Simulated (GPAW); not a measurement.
Runs of GPAW 26.7.0 on HgSe. Symmetry: F-43m, No. 216, cubic system. The conventional cell has a = 6.078 Å, b = 6.078 Å, c = 6.078 Å, α = 90.00°, β = 90.00°, γ = 90.00°. Hg (site symmetry -43m) has 4 Se at 2.63 Å as nearest neighbours. Around Se (site symmetry -43m) lie 4 Hg at 2.63 Å. 

```tsv
task	level	potentials or basis	spin	cell	k mesh	cutoff (eV)	maxiter	optimizer	fmax	max steps	convergence	mesh quality	gap on the mesh (eV)	pressure (GPa)	V0 of scaled cells (Å³/atom)	B0 (GPa)
relaxation of cell and atoms	revPBE	the program's PAW data sets (release 1.2.1) made for this functional, pw	off	relaxed	8 × 8 × 8	600	150	BFGS	0.01 eV/Å	100	density=1e-05 forces=0.0001	not flagged	none	0.0	-	-
single point	PBEsol0	GPAW PAW data sets (gpaw-data 1.2.1), pw	off	as given	4 × 4 × 4	450	60	-	-	-	-	coarse	(b)	-	-	-
band structure	LDA	the program's PAW data sets (release 1.2.1) made for this functional, pw	SOC, no magnetisation	as given	6 × 6 × 6	600	150	-	-	-	-	not flagged	-	-0.1	-	-
equation of state	revPBE+D3(BJ)	the program's PAW data sets (release 1.2.1) made for this functional, pw	off	as given	6 × 6 × 6	600	150	-	-	-	-	not flagged	-	-	29.29	49
equation of state	PBEsol	PAW data sets generated in the run's folder for this functional, pw	off	as given	6 × 6 × 6	600	150	-	-	-	-	not flagged	-	-	29.07	51
band structure	r4SCAN	GPAW PAW data sets (gpaw-data 1.2.1), pw	SOC, no magnetisation	as given	6 × 6 × 6	600	150	-	-	-	-	not flagged	-	(a)	-	-
relaxation of cell and atoms	LDA	the program's PAW data sets (release 1.2.1) made for this functional, pw	off	relaxed	8 × 8 × 8	600	150	FIRE	0.02 eV/Å	100	density=1e-05 forces=0.0001	not flagged	none	-0.1	-	-
```

Alike in all rows: smearing fermi-dirac 0.05 eV.

**Question.** Estimate the missing entries.

**Answer.** (a) 2.7; (b) 0.51.

Caveats: some runs use coarse meshes; the real-space grid changes only in steps as the cell moves (some runs); the PAW data sets were made with another functional, which shifts forces and pressure a little (some runs); spin-orbit coupling was added after a scalar SCF, so levels and gaps hold it while energy, forces, pressure and moments don't (some runs); this program's spin-orbit splittings come out too wide for heavy elements (some runs); the volume moved by +13 % from the deposited cell, more than functionals usually miss (some runs); exact exchange converges slowly with the k mesh, and this mesh is small (some runs); spin-orbit coupling is left out, which moves the levels of the heavy elements (some runs).

A k mesh can miss the band edges, and rows without SOC leave out spin-orbit coupling on Hg, Se.

A gap of «none» marks a metal or a gap under the smearing width.

Runs at the PBE level aren't shown here.

Wall times with 2 atoms in the input: LDA cell relaxation, 14 s; revPBE+D3(BJ) equation of state, 36 s; LDA band structure, 50 s; PBEsol equation of state, 75 s; revPBE cell relaxation, 83 s; r4SCAN band structure, 2.8 min; PBEsol0 single point, 37 min. They ran on one thread of various Arm Neoverse and Intel Xeon processors. Each time covers all that its run computed. The hosts were shared with other jobs, which can slow a run.
